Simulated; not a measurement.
Te2Pd (P-3m1) under several functionals

**The experiment to reproduce.**

From “Electronic transport properties of intermediately coupled superconductors: PdTe2 and Cu0.04PdTe2”, 2017, arxiv:1704.07194, for a powder of Te2Pd at 300 K: lattice constant a 4.0368 Å; lattice constant c 5.1319 Å.

Plane-wave DFT with scalar-relativistic PAW potentials. The same structure was relaxed (cell and atoms, symmetry kept) in separate runs at each level. No spin polarisation.

Problem. How do the levels PBE, PBE+D3(BJ), PBEsol compare?

Solution.
| level | cutoff (eV) | k mesh | V (Å³/atom) | a (Å) | c (Å) |
| --- | --- | --- | --- | --- | --- |
| PBE+D3(BJ) | 420 | 12×12×8 | 23.872 | 4.048 | 5.047 |
| PBEsol | 420 | 12×12×8 | 23.873 | 4.040 | 5.067 |
| PBE | 420 | 12×12×8 | 25.302 | 4.103 | 5.206 |

The usual order of volumes, PBEsol < PBE, holds here (23.873, 25.302 Å³/atom). As a rule PBEsol, built on the gradient expansion of slowly varying densities, lies between LDA and PBE; PBE's stronger gradient term for exchange weakens bonds. Adding D3 to PBE changes the volume by -5.7 %; the term is attractive, so it pulls cells in. In metals the pairwise form ignores screening by the conduction electrons and often pulls in too far.

For PBE: Against the measured lattice constant a of Te2Pd, 4.0368 Å (300 K; powder; “Electronic transport properties of intermediately coupled superconductors: PdTe2 and Cu0.04PdTe2”, 2017, arxiv:1704.07194), the calculated 4.103 Å is off by +1.6 %. 2 values of this kind are on record in papers (4.0368 to 4.037 Å); this one was drawn at random among those near their median. Measured lattice constant c of Te2Pd: 5.1319 Å (300 K; powder; “Electronic transport properties of intermediately coupled superconductors: PdTe2 and Cu0.04PdTe2”, 2017, arxiv:1704.07194). This calculation gives 5.206 Å (+1.4 %). The calculations are for 0 K without zero-point motion, and in metals axial ratios are sensitive to mesh and smearing.

Cost: 3 runs of about 2.2 core-minutes in all, on AMD EPYC 9R45 (Zen 5), Arm Neoverse V2 (shared hosts).